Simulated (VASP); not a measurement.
# Hf2S (P6_3/mmc) in VASP: notebook

Runs on Hf2S. Level: PBE. Tasks: single point.

All numbers are computed with VASP 6.6.1; they aren't measurements. Logs are shortened: lines on timing, memory, paths and dates and some standing lists are left out, and cuts for length are marked.

**1. The crystal as given**

It takes space group P6_3/mmc (No. 194, hexagonal). Conventional cell: a = 3.374 Å, b = 3.374 Å, c = 11.717 Å, α = 90.00°, β = 90.00°, γ = 120.00°. Hf (site symmetry 3m) has 3 S at 2.62 Å as nearest neighbours. S (site symmetry -6m2) is surrounded by 6 Hf at 2.62 Å.

The cell comes from a database or a generator and needn't be the stable form of this composition.

**2. Single point, PBE**

INCAR

```
SYSTEM = Hf2S
PREC = Accurate
ENCUT = 520
EDIFF = 1E-6
ISMEAR = 0
SIGMA = 0.05
LREAL = .FALSE.
LASPH = .TRUE.
NELM = 100
ALGO = Normal
ISIF = 2
LWAVE = .FALSE.
LCHARG = .FALSE.
GGA = PE
ADDGRID = .FALSE.
```

KPOINTS

```
Automatic mesh
0
G
  11 11 3
  0 0 0
```

POSCAR

```
Hf2S
1.0
    3.3742737662      0.0000000000      0.0000000000
   -1.6871368831      2.9222068008      0.0000000000
    0.0000000000      0.0000000000     11.7174070300
Hf S
4 2
Direct
    0.3555060000      0.6688590000      0.1034750000
    0.6573870000      0.3432080000      0.6028070000
    0.3438500000      0.6704770000      0.3966400000
    0.6662110000      0.3415440000      0.9034230000
   -0.0096370000      0.0119550000      0.2488950000
   -0.0151330000     -0.0048440000      0.7528780000
```

Potentials or basis: VASP PAW PBE potentials, release 64 (Hf_pv, S).

Run with:

```bash
cat potpaw_PBE.64/Hf_pv/POTCAR potpaw_PBE.64/S/POTCAR > POTCAR
mpirun -np 1 vasp_std > vasp.out
```

OUTCAR:

```text
SYSTEM = Hf2S
   PREC = Accurate
   ENCUT = 520
   EDIFF = 1E-6
   ISMEAR = 0
   LREAL = .FALSE.
   LASPH = .TRUE.
   NELM = 100
   ISIF = 2
   GGA = PE

 Found    182 irreducible k-points:

 Following reciprocal coordinates:
            Coordinates               Weight
  0.000000  0.000000  0.000000      1.000000
  0.090909  0.000000  0.000000      2.000000
  0.000000  0.090909  0.000000      2.000000
 -0.090909  0.090909  0.000000      2.000000
  0.181818 -0.000000  0.000000      2.000000
  0.000000  0.181818  0.000000      2.000000
   k-points           NKPTS =    182   k-points in BZ     NKDIM =    182   number of bands    NBANDS=     31
   number of dos      NEDOS =    301   number of ions     NIONS =      6
   total plane-waves  NPLWV =  70560
   dimension x,y,z NGX =    28 NGY =   28 NGZ =   90
   dimension x,y,z NGXF=    56 NGYF=   56 NGZF=  180
   ions per type =               4   2
   NGX,Y,Z   is equivalent  to a cutoff of  13.80, 13.80, 12.77 a.u.
   NGXF,Y,Z  is equivalent  to a cutoff of  27.59, 27.59, 25.54 a.u.
 SYSTEM =  Hf2S
   PREC   = accura    normal or accurate (medium, high low for compatibility)
   ISTART =      0    job   : 0-new  1-cont  2-samecut
   ICHARG =      2    charge: 1-file 2-atom 10-const
   ISPIN  =      1    spin polarized calculation?
   LNONCOLLINEAR =      F non collinear calculations
   LSORBIT =      F    spin-orbit coupling
   LASPH  =      T    aspherical Exc in radial PAW
   ENCUT  =  520.0 eV  38.22 Ry    6.18 a.u.   6.27  6.27 21.79*2*pi/ulx,y,z
   NELM   =    100;   NELMIN=  2; NELMDL= -5     # of ELM steps
   EDIFF  = 0.1E-05   stopping-criterion for ELM
   LREAL  =      F    real-space projection
   EDIFFG = 0.1E-04   stopping-criterion for IOM
   NSW    =      0    number of steps for IOM
   IBRION =     -1    ionic relax: 0-MD 1-quasi-New 2-CG
   NFREE  =      0    steps in history (QN), initial steepest desc. (CG)
   ISIF   =      2    stress and relaxation
   ISYM   =      2    0-nonsym 1-usesym 2-fastsym
   POTIM  = 0.5000    time-step for ionic-motion
   TEBEG  =    0.0;   TEEND  =   0.0 temperature during run
   PSTRESS=    0.0 pullay stress
   NELECT =      52.0000    total number of electrons
   NUPDOWN=      -1.0000    fix difference up-down
   EMIN   =  10.00;   EMAX   =-10.00  energy-range for DOS
   EFERMI =   0.00;   METHOD = LEGACY
   ISMEAR =     0;   SIGMA  =   0.05  broadening in eV -4-tet -1-fermi 0-gaus
   EFERMI_NEDOS =   21; number of points for ismear=-14 and -15
   IALGO  =     38    algorithm
   IMIX   =      4    mixing-type and parameters
     AMIX     =   0.40;   BMIX     =  1.00
     AMIX_MAG =   1.60;   BMIX_MAG =  1.00
  volume/ion in A,a.u.               =      19.26       129.95
  Fermi-wavevector in a.u.,A,eV,Ry     =   1.254590  2.370831 21.415503  1.573995
  Thomas-Fermi vector in A             =   2.388387
   LORBIT       =      0    0 simple, 1 ext, 2 COOP (PROOUT), +10 PAW based schemes
   GGA     = PE    functional components
   LHFCALC =     F    Hartree Fock is set to
   AEXX    =    0.0000 exact exchange contribution
   IVDW    =     0    specifies the selected vdW correction
   LEPSILON=     F    determine dielectric tensor
   LRPA    =     F    only Hartree local field effects (RPA)
 non-spin polarized calculation
 Gauss-broadening in eV      SIGMA  =   0.05
  energy-cutoff  :      520.00
  volume of cell :      115.54
 maximum number of plane-waves:      3139
 NGX is ok and might be reduce to    28
   NGX = 13   NGY = 13   NGZ = 43

 number of electron      52.0000000 magnetization

 Free energy of the ion-electron system (eV)
  ---------------------------------------------------
  ext. energy  EPLUGINS =         0.00000000
  ---------------------------------------------------
  free energy    TOTEN  =       -54.04031229 eV

  energy without entropy =      -54.03667401  energy(sigma->0) =      -54.03849315

 E-fermi :   6.4413     XC(G=0): -11.3846

 val. band max:        6.4247045932   @ k =   0.0909   0.2727   0.0000
 cond. band min:       6.4429209987   @ k =  -0.0909   0.4545   0.0000
 fundamental gap:      0.0182164055
 Fermi energy:         6.4413493139

 k-point     1 :       0.0000    0.0000    0.0000
  band No.  band energies     occupation
      1     -24.8658      2.00000
      2     -24.7362      2.00000
      3     -24.4488      2.00000
      4     -24.3707      2.00000
      5     -24.3613      2.00000
      6     -24.3163      2.00000
[... 23 lines left out ...]
     30       7.1561      0.00000
     31       7.3931      0.00000

 k-point     2 :       0.0909    0.0000    0.0000
  band No.  band energies     occupation
      1     -24.8547      2.00000
      2     -24.7278      2.00000
      3     -24.4733      2.00000
      4     -24.3809      2.00000
      5     -24.3761      2.00000
      6     -24.3487      2.00000
[... 23 lines left out ...]
     30       7.2898      0.00000
     31       7.5910      0.00000

 k-point     3 :       0.0000    0.0909    0.0000
  band No.  band energies     occupation
      1     -24.8544      2.00000
      2     -24.7276      2.00000
      3     -24.4757      2.00000
      4     -24.3826      2.00000
      5     -24.3743      2.00000
      6     -24.3508      2.00000
[... 23 lines left out ...]
     30       7.2966      0.00000
     31       7.6166      0.00000

 k-point     4 :      -0.0909    0.0909    0.0000
  band No.  band energies     occupation
      1     -24.8540      2.00000
      2     -24.7273      2.00000
      3     -24.4792      2.00000
      4     -24.3865      2.00000
      5     -24.3706      2.00000
      6     -24.3549      2.00000
[... 23 lines left out ...]
     30       7.2465      0.00000
     31       7.6160      0.00000

 k-point     5 :       0.1818   -0.0000    0.0000
  band No.  band energies     occupation
      1     -24.8255      2.00000
      2     -24.7071      2.00000
      3     -24.5402      2.00000
      4     -24.4596      2.00000
      5     -24.4003      2.00000
      6     -24.3929      2.00000
[... 23 lines left out ...]
     30       7.7156      0.00000
     31       8.0582      0.00000

 k-point     6 :       0.0000    0.1818    0.0000
  band No.  band energies     occupation
      1     -24.8241      2.00000
      2     -24.7062      2.00000
      3     -24.5457      2.00000
      4     -24.4646      2.00000
      5     -24.3988      2.00000
      6     -24.3897      2.00000
[... 23 lines left out ...]
     30       7.7150      0.00000
     31       8.0841      0.00000

 [... further k-points ...]

------------------------ aborting loop because EDIFF is reached ----------------------------------------

  FORCE on cell =-STRESS in cart. coord.  units (eV):
  Direction    XX          YY          ZZ          XY          YZ          ZX
  --------------------------------------------------------------------------------------
  -------------------------------------------------------------------------------------
  Total        0.8900934      1.3141559      1.7453766      0.0961188      0.0725247      0.0412812
  in kB       12.3430760     18.2236216     24.2034324      1.3328956      1.0057119      0.5724535
  external PRESSURE =      18.2567100 kB  Pullay stress =       0.0000000 kB

 VOLUME and BASIS-vectors are now :
 -----------------------------------------------------------------------------
  energy-cutoff  :      520.00
  volume of cell :      115.54
      direct lattice vectors                 reciprocal lattice vectors
     3.374273766  0.000000000  0.000000000     0.296360067  0.171103565  0.000000000
    -1.687136883  2.922206801  0.000000000     0.000000000  0.342207129  0.000000000
     0.000000000  0.000000000 11.717407030     0.000000000  0.000000000  0.085343114

 POSITION                                       TOTAL-FORCE (eV/Angst)
 -----------------------------------------------------------------------------------
      0.07112      1.95454      1.21246        -0.650320      0.091428     -0.266736
      1.63916      1.00292      7.06333         0.109783     -0.193132     -0.161662
      0.02906      1.95927      4.64759        -0.381581      0.089363      0.464770
      1.67175      0.99806     10.58578         0.040031     -0.176525     -0.285097
      3.32159      0.03493      2.91640         0.751178     -0.109441      0.266396
      1.64425      2.90805      8.82178         0.130909      0.298306     -0.017671
 -----------------------------------------------------------------------------------
    total drift:                                0.000153     -0.000082     -0.000065

  FREE ENERGIE OF THE ION-ELECTRON SYSTEM (eV)
  ---------------------------------------------------
  free  energy   TOTEN  =       -54.0403122943 eV

  energy  without entropy=      -54.0366740111  energy(sigma->0) =      -54.03849315
```

stdout:

```text
POSCAR found type information on POSCAR HfS
 POSCAR found :  2 types and       6 ions
 scaLAPACK will be used
 LDA part: xc-table for (Slater+PW92), standard interpolation
 POSCAR, INCAR and KPOINTS ok, starting setup
 FFT: planning ... GRIDC
 FFT: planning ... GRID_SOFT
 FFT: planning ... GRID
 WAVECAR not read
 entering main loop
```

Wall time 5.5 min (1 thread of Intel Xeon 6975P-C (Granite Rapids), shared host); peak memory 0.62 GiB.

These settings aren't checked as converged: the numbers below hold their error.

Results:

```
Free energy            : -54.0403 eV
Pressure               : 1.8 GPa
Largest force          : 0.804 eV/Å
Band gap on the k mesh : none (metal or under the smearing width)
```

**3. Single point, PBE**

Edit INCAR of step 2 so:

```diff
@@ -1,3 +1,3 @@
 SYSTEM = Hf2S
-PREC = Accurate
+PREC = Low
 ENCUT = 520
```

KPOINTS is that of step 2.

POSCAR

```
Hf2S
1.0
    3.3742737662      0.0000000000      0.0000000000
   -1.6871368831      2.9222068008      0.0000000000
    0.0000000000      0.0000000000     11.7174070300
Hf S
4 2
Direct
    0.3333333333      0.6666666667      0.1001883600
    0.6666666667      0.3333333333      0.6001883600
    0.3333333333      0.6666666667      0.3998116400
    0.6666666667      0.3333333333      0.8998116400
    0.0000000000      0.0000000000      0.2500000000
    0.0000000000      0.0000000000      0.7500000000
```

Potentials or basis: VASP PAW PBE potentials, release 64 (Hf_pv, S).

Run with:

```bash
cat potpaw_PBE.64/Hf_pv/POTCAR potpaw_PBE.64/S/POTCAR > POTCAR
mpirun -np 1 vasp_std > vasp.out
```

It took 29 s on 1 thread of Intel Xeon 6975P-C (Granite Rapids), shared host; peak memory 0.19 GiB.

These settings aren't checked as converged: the numbers below hold their error.

Results:

| Item | Value |
| --- | --- |
| Free energy | -54.1237 eV |
| Pressure | 1.6 GPa |
| Largest force | 0.038 eV/Å |
| Band gap on the k mesh | none (metal or under the smearing width) |

**4. Single point, PBE**

INCAR is that of step 3.

KPOINTS is that of step 3.

POSCAR

```
Hf2S
1.0
    3.3742737662      0.0000000000      0.0000000000
   -1.6871368831      2.9222068008      0.0000000000
    0.0000000000      0.0000000000     11.7174070300
Hf S
4 2
Direct
    0.3555060000      0.6688590000      0.1034750000
    0.6573870000      0.3432080000      0.6028070000
    0.3438500000      0.6704770000      0.3966400000
    0.6662110000      0.3415440000      0.9034230000
   -0.0096370000      0.0119550000      0.2488950000
   -0.0151330000     -0.0048440000      0.7528780000
```

Run with:

```bash
cat potpaw_PBE.64/Hf_pv/POTCAR potpaw_PBE.64/S/POTCAR > POTCAR
mpirun -np 1 vasp_std > vasp.out
```

Run time: 2.9 min. Hardware: 1 thread of Intel Xeon 6975P-C (Granite Rapids), shared host; peak memory 0.52 GiB.

These settings aren't checked as converged: the numbers below hold their error.

Results:

| Item | Value |
| --- | --- |
| Free energy | -54.0405 eV |
| Pressure | 1.8 GPa |
| Largest force | 0.804 eV/Å |
| Band gap on the k mesh | none (metal or under the smearing width) |

**5. Single point, PBE**

Edit INCAR of step 4 so:

```diff
@@ -1,3 +1,3 @@
 SYSTEM = Hf2S
-PREC = Low
+PREC = Normal
 ENCUT = 520
```

KPOINTS is that of step 4.

POSCAR

```
Hf2S
1.0
    3.3742737662      0.0000000000      0.0000000000
   -1.6871368831      2.9222068008      0.0000000000
    0.0000000000      0.0000000000     11.7174070300
Hf S
4 2
Direct
    0.3333333333      0.6666666667      0.1001883600
    0.6666666667      0.3333333333      0.6001883600
    0.3333333333      0.6666666667      0.3998116400
    0.6666666667      0.3333333333      0.8998116400
    0.0000000000      0.0000000000      0.2500000000
    0.0000000000      0.0000000000      0.7500000000
```

Run with:

```bash
cat potpaw_PBE.64/Hf_pv/POTCAR potpaw_PBE.64/S/POTCAR > POTCAR
mpirun -np 1 vasp_std > vasp.out
```

It took 29 s on 1 thread of Intel Xeon 6975P-C (Granite Rapids), shared host; peak memory 0.23 GiB.

The run converged, but some of its settings lie outside the range that counts as converged, so its numbers aren't taken as properties of the crystal.

Results:

* Free energy: -54.1237 eV
* Pressure: 1.6 GPa
* Largest force: 0.038 eV/Å
* Band gap on the k mesh: none (metal or under the smearing width)

**6. For comparison**

An earlier run on the cell as given: functional PBEsol; potentials or basis VASP PAW PBE potentials, release 64 (Hf_pv, S); cutoff 520 eV; k mesh 9 × 9 × 3; occupations fermi-dirac, width 0.05 eV; no spin polarisation.

- Pressure: -3.3 GPa
- Largest force: 0.158 eV/Å
- Band gap on the k mesh: none (metal or under the smearing width)
